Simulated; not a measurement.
**SiGe: Si on a Ge site**

Method: DFT PBE, scalar-relativistic, plane waves, PAW. Run with 420 eV cutoff, 1×1×1 k-mesh, Gaussian smearing of 0.01 eV, collinear spin in charge +1, -1 alone.

Host crystal, relaxed:

```cif
data_structure
_symmetry_space_group_name_H-M 'P 1'
_symmetry_Int_Tables_number 1
_cell_length_a 3.9586
_cell_length_b 3.9586
_cell_length_c 3.9586
_cell_angle_alpha 60.000
_cell_angle_beta 60.000
_cell_angle_gamma 60.000
_cell_volume 43.86
loop_
_atom_site_label
_atom_site_type_symbol
_atom_site_fract_x
_atom_site_fract_y
_atom_site_fract_z
_atom_site_occupancy
Si1 Si 0.00000 0.00000 0.00000 1
Ge1 Ge 0.75000 0.75000 0.75000 1
```

Supercell of 54 atoms, rows in host cell vectors: -3 3 0; 0 3 0; 0 3 -3. Atoms relax at the host's cell, keeping the symmetry that the supercell leaves at the site. The cell is small, so energies carry finite-size errors of tenths of an eV. The zone centre alone is far too coarse a mesh for this cell, so the numbers show that error and aren't the defect's converged properties. The host's Kohn–Sham gap is 0.61 eV.

Defect: Si on a Ge site, charge +1.

Command:

```bash
dft run input.yaml --threads 4 --pin off --max-ram 8192MiB --backend cpu --events-out ev --progress --plain --runs-dir out
```

The input:

```yaml
crystal:
  lattice:
    - [8.397360287, -8.397360287, 0.0]
    - [8.397360287, 0.0, 8.397360287]
    - [0.0, -8.397360287, 8.397360287]
  atoms:
    - { symbol: Si, position: [0.6628152899, 0.6679504589, 0.6679504589], spin: 0.2 }
    - { symbol: Si, position: [0.6667063665, 0.6666838087, 3.96998e-05] }
    - { symbol: Si, position: [0.6667063665, 3.96998e-05, 0.6666838087] }
    - { symbol: Si, position: [0.6667063665, 0.6666838087, 0.3332367916] }
    - { symbol: Si, position: [0.6666666667, 0.0, 0.0] }
    - { symbol: Si, position: [0.6667063665, 0.3332367916, 0.6666838087] }
    - { symbol: Si, position: [0.6667063665, 3.96998e-05, 0.3332367916] }
    - { symbol: Si, position: [0.6667063665, 0.3332367916, 3.96998e-05] }
    - { symbol: Si, position: [0.6666231383, 0.3333478428, 0.3333478428] }
    - { symbol: Si, position: [0.3346171256, 0.6679504589, 0.6679504589], spin: 0.2 }
    - { symbol: Si, position: [0.3346171256, 0.6679504589, -0.0038513767], spin: 0.2 }
    - { symbol: Si, position: [0.3346171256, -0.0038513767, 0.6679504589], spin: 0.2 }
    - { symbol: Si, position: [0.3333326102, 0.6666659436, 0.3333340564] }
    - { symbol: Si, position: [0.3333504754, 3.96998e-05, 3.96998e-05] }
    - { symbol: Si, position: [0.3333326102, 0.3333340564, 0.6666659436] }
    - { symbol: Si, position: [0.3333504754, 3.96998e-05, 0.3332367916] }
    - { symbol: Si, position: [0.3333504754, 0.3332367916, 3.96998e-05] }
    - { symbol: Si, position: [0.3333326102, 0.3333340564, 0.3333340564] }
    - { symbol: Si, position: [1.0000007231, 0.6666659436, 0.6666659436] }
    - { symbol: Si, position: [0.9999034583, 0.6666838087, 3.96998e-05] }
    - { symbol: Si, position: [0.9999034583, 3.96998e-05, 0.6666838087] }
    - { symbol: Si, position: [1.0000007231, 0.6666659436, 0.3333340564] }
    - { symbol: Si, position: [0.9999034583, 3.96998e-05, 3.96998e-05] }
    - { symbol: Si, position: [1.0000007231, 0.3333340564, 0.6666659436] }
    - { symbol: Si, position: [1.0000145095, -4.35284e-05, 0.3333478428] }
    - { symbol: Si, position: [1.0000145095, 0.3333478428, -4.35284e-05] }
    - { symbol: Si, position: [1.0000145095, 0.3333478428, 0.3333478428] }
    - { symbol: Si, position: [0.4166666667, 0.75, 0.75], spin: 0.2 }
    - { symbol: Ge, position: [0.4168367206, 0.7501700539, 0.0825935193] }
    - { symbol: Ge, position: [0.4168367206, 0.0825935193, 0.7501700539] }
    - { symbol: Ge, position: [0.4168367206, 0.7501700539, 0.4170663729] }
    - { symbol: Ge, position: [0.4168582213, 0.0832694818, 0.0832694818] }
    - { symbol: Ge, position: [0.4168367206, 0.4170663729, 0.7501700539] }
    - { symbol: Ge, position: [0.4168367206, 0.0825935193, 0.4170663729] }
    - { symbol: Ge, position: [0.4168367206, 0.4170663729, 0.0825935193] }
    - { symbol: Ge, position: [0.4166285858, 0.4166793603, 0.4166793603] }
    - { symbol: Ge, position: [0.0837330396, 0.7501700539, 0.7501700539] }
    - { symbol: Ge, position: [0.0837330396, 0.7501700539, 0.0825935193] }
    - { symbol: Ge, position: [0.0837330396, 0.0825935193, 0.7501700539] }
    - { symbol: Ge, position: [0.083346027, 0.7499619191, 0.4166793603] }
    - { symbol: Ge, position: [0.0833163174, 0.0833503493, 0.0833503493] }
    - { symbol: Ge, position: [0.083346027, 0.4166793603, 0.7499619191] }
    - { symbol: Ge, position: [0.0833163174, 0.0833503493, 0.4166496507] }
    - { symbol: Ge, position: [0.0833163174, 0.4166496507, 0.0833503493] }
    - { symbol: Ge, position: [0.083346027, 0.4166793603, 0.4166793603] }
    - { symbol: Ge, position: [0.7492601859, 0.7501700539, 0.7501700539] }
    - { symbol: Ge, position: [0.7499361485, 0.7501915546, 0.0832694818] }
    - { symbol: Ge, position: [0.7499361485, 0.0832694818, 0.7501915546] }
    - { symbol: Ge, position: [0.7492601859, 0.7501700539, 0.4170663729] }
    - { symbol: Ge, position: [0.7499361485, 0.0832694818, 0.0832694818] }
    - { symbol: Ge, position: [0.7492601859, 0.4170663729, 0.7501700539] }
    - { symbol: Ge, position: [0.7500170159, 0.0833503493, 0.4166496507] }
    - { symbol: Ge, position: [0.7500170159, 0.4166496507, 0.0833503493] }
    - { symbol: Ge, position: [0.7500170159, 0.4166496507, 0.4166496507] }
  host:
    lattice:
      - [0.0, 2.7991200957, 2.7991200957]
      - [2.7991200957, 0.0, 2.7991200957]
      - [2.7991200957, 2.7991200957, 0.0]
    atoms:
      - { symbol: Si, position: [0.0, 0.0, 0.0] }
      - { symbol: Ge, position: [0.75, 0.75, 0.75] }
total_charge: 1
basis:
  ecutwfc: 420
  xc_grid: 2
kpoints:
  mp_grid: { grid: [1, 1, 1], shift: [0.0, 0.0, 0.0] }
hamiltonian:
  xc: pbe
scf:
  occupations: { method: gaussian, width: 0.01 }
output:
  forces: true
  stress: false
  eigenvalues: true
  populations: true
  charged_corrections:
    defect_position: [0.41666667, 0.75, 0.75]
    epsilon: [[15.1563, 0.0, 0.0], [0.0, 15.1563, 0.0], [0.0, 0.0, 15.1563]]
magnetization:
  spin_polarized: true
relax:
  adjacent_minimum: "off"
  f_tol: 0.025
  max_steps: 45
```

From the output:

```
Warning: RAYON_NUM_THREADS=4 ignored (pool sized by the plan → 4); use --threads N
Crystal: 54 atoms, lattice volume = 1184.291 Å³
Basis set: ecut = 420 eV, 23169 PW (Γ), exchange–correlation on 160×160×160 points (8 copies of the dense FFT grid, shifted against one another)
Bands: 292, of which v1, the nominal top of the filled ones, is band 238 counted from 1 (237 counted from 0)
Symmetry: 24 space group operations
Space group: F-43m (ITA 216), of the structure as read, at distance tolerance 1.1e-4 Å
k-points: 1
relax step   1: F+E_penalty+E_count = -129460.20208422 eV  Δ(F+E_penalty+E_count) = +0.000e0 eV  max|allowed force component| = 2.373e-2 eV/Å  Δτ_max = 0.0000 Å
relax step   2: F+E_penalty+E_count = -129460.20208582 eV  Δ(F+E_penalty+E_count) = -1.593e-6 eV  max|allowed force component| = 2.375e-2 eV/Å  Δτ_max = 0.0000 Å
SCF converged after 3 iterations
Free energy (F): -129460.202086 eV
E sigma→0 (E₀):  -129460.198229 eV
Fermi energy:    7.183597 eV
```

The relaxation gained 0.00 eV in 2 steps. Time: 54 s on 4 threads of Arm Neoverse V1 (shared host), peak memory 2.1 GiB.